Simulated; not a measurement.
## Run times of several calculations on Ta₂O₅

Cell: 21 atoms, space group Cm, a = 7.233 Å, b = 7.233 Å, c = 7.162 Å, α = 117.54°, β = 117.54°, γ = 57.87°.

All runs are DFT with the program on 1 thread of Intel Xeon Platinum 8259CL CPU @ 2.50GHz (Skylake/Cascade Lake) (x86_64; 8 cores open to the job, memory cap 3.0 GiB, no GPU), a shared host.

(1) Rank the runs by wall time, shortest first.
A. single point, PBE, gradients read without the response of the cores, 420 eV, 4×4×4 k-points, smearing 0.02 eV
B. single point, PBE with spin–orbit coupling, gradients read without the response of the cores, 420 eV, 4×4×4 k-points, smearing 0.02 eV
C. single point, LDA, gradients read without the response of the cores, 420 eV, 4×4×4 k-points, smearing 0.02 eV
D. single point, r2SCAN, gradients read without the response of the cores, 500 eV, 4×4×4 k-points, smearing 0.02 eV

Results:

(1) C (80 s, 0.8 GiB), A (1.9 min, 0.81 GiB), D (2.8 min, 1.4 GiB), B (12 min, 2.7 GiB).
